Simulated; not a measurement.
## A series in volume scale on Li

Periodic Kohn-Sham DFT of a crystal at fixed atoms, scaled to volume_scale times the given cell; pressure positive in compression, energy less spherical unpolarised free atoms, largest_vzz the field gradient of largest size among the nuclei. The results are calculated, by an electronic-structure code.

The cell before it is scaled or strained (space group P6_3/mmc, No. 194):
```
cell vectors (Å)
   3.1110     0.0000     0.0000
  -1.5555     2.6942     0.0000
   0.0000     0.0000     5.0930
atoms (fractions of the cell vectors)
Li  0.33333  0.66667  0.25000
Li  0.66667  0.33333  0.75000
```

Settings of every row: method all-electron LAPW; functional PBE; relativity scalar; k mesh 15x15x8; filling fermi-dirac; smearing width 0.03 eV; basis error target 0.25 meV/atom; nucleus gaussian.

Atom start moment: 0 on all atoms.

| row | volume scale | V (Å³/atom) | pressure (GPa) | energy less free atoms (eV/atom) |
| --- | --- | --- | --- | --- |
| 1 | 0.9405 | 20.074 | 0.107 | -1.9025 |
| 2 | 0.98 | 20.917 | -0.438 | -1.9016 |
| 3 | 1 | 21.344 | -0.68 | -1.9001 |
| 4 | 1.02 | 21.771 | ? | ? |
| 5 | 1.06 | 22.625 | -1.286 | -1.8921 |

Question: what pressure and energy less free atoms should row 4 give?

Worked fit of pressure. Take u = (V_r/V)^(2/3) − 1 with V_r = 21.131 Å³ an atom, which is twice the finite (Eulerian) strain; such expansions in the strain, on which the Birch-Murnaghan equation of state is built, carry the rest volume and the bulk modulus. The shown rows have u = 0.0348, 0.00681, -0.00666, -0.04452. Least squares give pressure = −0.5621 + 17.926 × u + 37.38 × u² GPa; a straight line predicts inner rows, each left out in turn, worse (root mean square 0.038 against 0.00048 GPa). All shown rows lie on it to the printed digit. The pressure vanishes at u = 0.0295, or V = 20.23 Å³ an atom, and there the bulk modulus at fixed shape and fractions is B = −V dP/dV = (2/3)(1 + u) dP/du = 13.8 GPa. Letting shape and atoms relax would as a rule lower it, by much in layered, chain or molecular crystals. The withheld row has u = -0.0197, so the fit gives −0.5621 + 17.926 × (-0.0197) + 37.38 × (-0.0197)² = -0.901 GPa.

The calculation gave -0.9 GPa. The fit lies 0.001 GPa (0.072 % of the column's range) below it, one unit of the last digit.

Worked fit of energy less free atoms. Take u = (V_r/V)^(2/3) − 1 with V_r = 21.131 Å³ an atom, which is twice the finite (Eulerian) strain; such expansions in the strain, on which the Birch-Murnaghan equation of state is built, carry the rest volume and the bulk modulus. The shown rows have u = 0.0348, 0.00681, -0.00666, -0.04452. Least squares give energy less free atoms = −1.90093 − 0.1123 × u + 1.932 × u² eV/atom; a straight line predicts inner rows, each left out in turn, worse (root mean square 0.002 against 9.4e-06 eV/atom). All shown rows lie on it to the printed digit. Its lowest point lies at u = 0.0291, or V = 20.24 Å³ an atom, and the curvature there gives the bulk modulus at fixed shape and fractions, B = (4/9)(1 + u)² E″(u)/V = 14.4 GPa. Letting shape and atoms relax would as a rule lower it, by much in layered, chain or molecular crystals. The withheld row has u = -0.0197, so the fit gives −1.90093 − 0.1123 × (-0.0197) + 1.932 × (-0.0197)² = -1.8980 eV/atom.

The calculation gave -1.898 eV/atom. The fit meets it to the printed digit.

Timing: 5 timed runs behind this (inputs of 2 atoms) needed 2.3 to 3 s of wall time each (median 2.5 s), on one thread (processor not recorded). The program was a development build.
